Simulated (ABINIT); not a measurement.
Write the native input for ABINIT 10.8.3 (patched build) that does the following.

| Item | Value |
| --- | --- |
| Task | single point |
| Functional | PBEsol |
| Potentials or basis | JTH PAW PBE v2.0 |
| Cutoff | 544 eV |
| k mesh | 6 × 9 × 6 |
| Occupations | fermi-dirac, width 0.05 eV |
| Spin | no spin polarisation |
| Fine-grid cutoff | 1088.46 eV |

Crystal: TiAu.

```xyz
4
Lattice="4.6151 0.0000 0.0000 0.0000 2.9552 0.0000 0.0000 0.0000 4.9475" Properties=species:S:1:pos:R:3 pbc="T T T"
Au    3.5187    1.5001    3.3716
Au    1.1618    1.4843    1.6130
Ti    3.4319   -0.0471    0.9200
Ti    1.1728   -0.0377    4.0993
```

The cell is a database's computed one.

The cell isn't the ideal one: atoms moved at random, drawn with an rms of 0.05 Å.

The input as run:

run.abi

```
pp_dirpath "./"
pseudos "Au.GGA_PBE-JTH.xml, Ti.GGA_PBE-JTH.xml"

acell 4.61507137 2.9551944 4.947513 Angstrom
rprim
     1.0000000000     0.0000000000     0.0000000000
     0.0000000000     1.0000000000     0.0000000000
     0.0000000000     0.0000000000     1.0000000000
ntypat 2
znucl 79 22
natom 4
typat 1 1 2 2
xcart
     6.6494076896     2.8347018763     6.3714314359
     2.1955412067     2.8049141103     3.0482087620
     6.4852830328    -0.0890561500     1.7386320613
     2.2162889913    -0.0712471538     7.7465757913
chkprim 0
chksymtnons 0
tolsym 1.0e-6

ecut 20.0
pawecutdg 40.0
pawxcdev 0

kptopt 1
ngkpt 6 9 6
nshiftk 1
shiftk 0.0 0.0 0.0

ixc -116133

nband 28
occopt 3
tsmear 0.00183747

nstep 100
tolvrs 1.0e-9

iomode 3
prtwf 0
prteig 0
prtebands 0
enunit 2
prtden 1
prtvha 1
prtvclmb 1
prtpot 1
```

Potentials or basis: JTH PAW PBE v2.0.

The run is started by

```bash
$ mpirun --bind-to none -np 4 abinit run.abi > log 2>&1
```

It gave:

* Pressure: -5.5 GPa
* Largest force: 0.501 eV/Å
* Band gap on the k mesh: none (metal or under the smearing width)
* Valence electrons inside the program's atomic spheres: Au 9.59; Ti 10.10, 10.09

Caveat: the PAW data sets were made with another functional, which shifts forces and pressure a little.

It took 120 s on 4 MPI ranks on Intel(R) Xeon(R) 6975P-C (Granite Rapids), on a shared host, peak memory 0.6 GiB a rank.
